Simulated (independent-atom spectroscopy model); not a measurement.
Simulated microprobe data: single-scattering Monte Carlo (8000 tracks, Dirac elastic cross sections, Joy-Luo stopping), k-ratios against notional pure-element standards, absorption on the way out, no fluorescence or Coster-Kronig feeding. H to Be give no line.

Q: At 15 keV and take-off angle 40° a compound of density 13.81 g/cm³ gives the k-ratios Zr Lα 0.131, W Mα 0.783. It holds only these elements. What is its simplest formula?

A: The composition follows by iterating the matrix correction: ZrW₂, with mass fractions Zr 19.9 %, W 80.1 %. The matrix corrections, mass fraction over k-ratio, are Zr 1.52, W 1.02; the escaping fractions of the generated X-rays are Zr 0.49, W 0.74.

Run: 0.66 s of CPU time on 1 thread of Intel(R) Xeon(R) Processor @ 2.60GHz (shared host), peak memory 0.87 GiB. The time includes the standards where they had not yet been cached.
